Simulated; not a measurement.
LaH₃: the change of energy above given cell and pressure with volume ratio

All results are calculated. Plane-wave density functional theory, PAW datasets, Gaussian smearing 0.05 eV: equation of state, the given zero-pressure cell scaled in volume with shape and atoms relaxed.

The cell before it is scaled or strained (space group I4/mmm, No. 139):
```
CELL_PARAMETERS angstrom
-1.97420 1.97420 2.83730
1.97420 -1.97420 2.83730
1.97420 1.97420 -2.83730
ATOMIC_POSITIONS crystal
H 0.75000 0.25000 0.50000
H 0.25000 0.75000 0.50000
H 0.50000 0.50000 0.00000
La 0.00000 0.00000 0.00000
```

Settings of every row: functional RPBE; exact exchange fraction 0; fraction rule fixed; exchange screening 0 Å⁻¹; dispersion none; spin treatment none; moment partition spheres; spin axis none; wave cutoff 420 eV; k mesh 8x8x8.

Atom hubbard u: 0 on all atoms.

Limits: no spin-orbit coupling, which matters for these elements; the cell comes from a prototype or a list of computed structures and needn't be the stable phase.

| row | volume ratio | V (Å³/atom) | energy above given cell (meV per atom) | pressure (GPa) |
| --- | --- | --- | --- | --- |
| 1 | 0.96 | 10.615 | 4.28 | 3.22 |
| 2 | 0.98 | 10.837 | 1.03 | 1.53 |
| 3 | 1 | 11.058 | 0 | -0.01 |
| 4 | 1.02 | 11.279 | 0.99 | -1.4 |
| 5 | 1.04 | 11.5 | ? | ? |

Question: what energy above given cell and pressure should row 5 give?

Worked fit of energy above given cell. Take u = (V_r/V)^(2/3) − 1 with V_r = 10.947 Å³ an atom, which is twice the finite (Eulerian) strain; such expansions in the strain, on which the Birch-Murnaghan equation of state is built, carry the rest volume and the bulk modulus. The shown rows have u = 0.02074, 0.00676, -0.0067, -0.01972. Least squares give energy above given cell = 0.254 + 75.55 × u + 5720.7 × u² meV per atom; a straight line predicts inner rows, each left out in turn, worse (root mean square 1.5 against 0.0094 meV per atom). All shown rows lie on it to the printed digit. Its lowest point lies at u = -0.0066, or V = 11.06 Å³ an atom, and the curvature there gives the bulk modulus with shape and atoms relaxed, B = (4/9)(1 + u)² E″(u)/V = 72.7 GPa. The withheld row has u = -0.03232, so the fit gives 0.254 + 75.55 × (-0.03232) + 5720.7 × (-0.03232)² = 3.79 meV per atom.

The calculation gave 3.81 meV per atom. The fit lies 0.02 meV per atom (0.47 % of the column's range) below it; its largest miss of a shown row is 0.00 meV per atom. This row lies beyond the range of the fit.

Worked fit of pressure. Take u = (V_r/V)^(2/3) − 1 with V_r = 10.947 Å³ an atom, which is twice the finite (Eulerian) strain; such expansions in the strain, on which the Birch-Murnaghan equation of state is built, carry the rest volume and the bulk modulus. The shown rows have u = 0.02074, 0.00676, -0.0067, -0.01972. Least squares give pressure = 0.745 + 113.97 × u + 261.4 × u² GPa; a straight line predicts inner rows, each left out in turn, worse (root mean square 0.068 against 0.0064 GPa). All shown rows lie on it to the printed digit. The pressure vanishes at u = -0.0066, or V = 11.06 Å³ an atom, and there the bulk modulus with shape and atoms relaxed is B = −V dP/dV = (2/3)(1 + u) dP/du = 73.2 GPa. The withheld row has u = -0.03232, so the fit gives 0.745 + 113.97 × (-0.03232) + 261.4 × (-0.03232)² = -2.67 GPa.

The calculation gave -2.66 GPa. The fit lies 0.01 GPa (0.17 % of the column's range) below it, one unit of the last digit. This row lies beyond the range of the fit.

Run times: 5 of the runs behind this (RPBE fixed-volume relaxation; inputs of 4 atoms) took 1.4 s of wall time each, on 4 threads of Arm Neoverse V1. Launch command: `dft run input.yaml --threads 4 --pin off --max-ram 6144MiB --backend cpu --events-out ev --progress --plain --runs-dir out`. The hosts were shared, and the program was a development build.
